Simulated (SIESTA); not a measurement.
## Ga2AsP under changes of volume

One of the cells (21.032 Å³/atom); the others are scaled copies at fixed shape and fractional positions:

```
As Ga P
1.0
     1.95192    1.12694    6.37419
    -1.95192    1.12694    6.37419
     0.00000   -2.25388    6.37419
As Ga P
1 2 1
Direct
  0.87507 0.87507 0.87507
  0.49751 0.49751 0.49751
  0.00244 0.00244 0.00244
  0.37498 0.37498 0.37498
```

The cell comes from a database or a generator and needn't be the stable form of this composition.

- Program: SIESTA 5.4.2
- Functional: PBEsol
- Potentials or basis: PseudoDojo 0.4 standard (PBEsol files)
- Basis: DZP (energy shift 0.003 Ry; two zetas on semicore shells)
- Grid cutoff: 800 Ry
- Energy shift: 0.003 Ry
- k mesh: 8 × 8 × 8
- Occupations: fermi-dirac, width 0.05 eV
- Spin: no spin polarisation

```tsv
volume (Å³/atom)	energy over the lowest point (meV/atom)	pressure (GPa)	gap on the mesh (eV)	largest force (eV/Å)
20.174	?	?	?	?
20.603	10.38	3.8	1.22	0.082
21.032	2.97	2.0	1.17	0.079
21.461	0.00	0.3	1.07	0.062
21.890	1.29	-1.2	0.93	0.059
```

What does the run at 20.174 Å³/atom give?

Energy over the lowest point 23.43 meV/atom; pressure 5.9 GPa; gap on the mesh 1.24 eV; largest force 0.093 eV/Å.

Worked out: A Birch-Murnaghan fit of order 2 (a polynomial in V^(-2/3)) to the other rows has its minimum at 21.54 Å³/atom with B0 = V·E''(V) = 76 GPa at fixed shape and positions, which overstates the stiffness. It gives 22.90 meV/atom at 20.174 Å³/atom, against the run's 23.43, and -dE/dV = 5.7 GPa, against 5.9. A parabola through the other rows of the gap, of slope 1.11 eV per unit of ln V there, extrapolates to 1.22 eV, against the run's 1.24.

Energies are extrapolated to zero smearing.

Caveats: the basis of atomic orbitals isn't converged, which shifts pressures, moduli and gaps.

A mesh can miss the band edges. Spin-orbit coupling on As, Ga is left out.

Cost: 5 timed runs behind this (PBEsol single point; inputs of 4 atoms) took 9.2 to 12 min of wall time each (median 11 min), on one thread of Arm Neoverse V1. Launch command of the longest: `siesta Ga2AsP.fdf > Ga2AsP.out 2>&1`. The hosts were shared with other jobs.
